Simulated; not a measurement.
## Sr3Mg: what symmetry allows forces and stress to be

```
Sr Mg
1.0
     4.21855    0.00000    0.00000
     0.00000    6.36167    0.00000
     0.00000    0.00000    6.81488
Sr Mg
3 1
Direct
  0.00000 0.00000 0.00441
  0.50000 0.00000 0.48438
  0.50000 0.50000 0.84176
  0.00000 0.50000 0.36913
```

Theory: DFT PBE, scalar-relativistic, plane waves, PAW.

Cutoff 420 eV; k points 10×8×6 on the computed 4-atom cell (Γ-centred); Gaussian smearing, width 0.10 eV; no spin polarisation.

This distorted cell has space group Pmm2, with 4 operations.

**Question.** Without a calculation: in which directions can each atom feel a force?

**Answer.** A force must be left unchanged by every operation that keeps its atom in place, so it lies in the space that those operations leave fixed. Atoms that the group maps onto each other feel forces of one size.
```csv
atom,site symmetry,operations at the site,equivalent to atom,allowed force (Cartesian)
Sr1,mm2,4,1,"along (0.00, 0.00, 1.00)"
Sr2,mm2,4,2,"along (0.00, 0.00, 1.00)"
Sr3,mm2,4,3,"along (0.00, 0.00, 1.00)"
Mg4,mm2,4,4,"along (0.00, 0.00, 1.00)"
```

That leaves 4 independent force components of 12, tied by 1 condition that the forces sum to zero, so 3 remain. A relaxation in this cell that keeps the symmetry moves the atoms in these directions alone.

**Question.** And the stress tensor?

**Answer.** It must be invariant under the point group, which leaves 3 independent components: yz, xz, xy vanish.

**Question.** Do the computed values obey this?

**Answer.** Yes. Forces (eV/Å):
```
Sr1  0.000  0.000 -0.031
Sr2  0.000  0.000  0.038
Sr3  0.000  0.000  0.111
Mg4  0.000  0.000 -0.118
```

Stress (GPa, compression positive, xx yy zz yz xz xy): 0.08 0.22 -0.36 0.00 0.00 0.00. The program imposes the same operations on density, forces and stress, so this confirms the analysis and is no independent test of the calculation.

Time and hardware: the PBE single point behind this (4 atoms in its input) took 27 s of wall time on one thread (processor not recorded). The command was `dft run input.yaml --threads 1 --pin off --max-ram 1331MiB --backend cpu --events-out ev --progress --plain --runs-dir out`. The program was a development build.
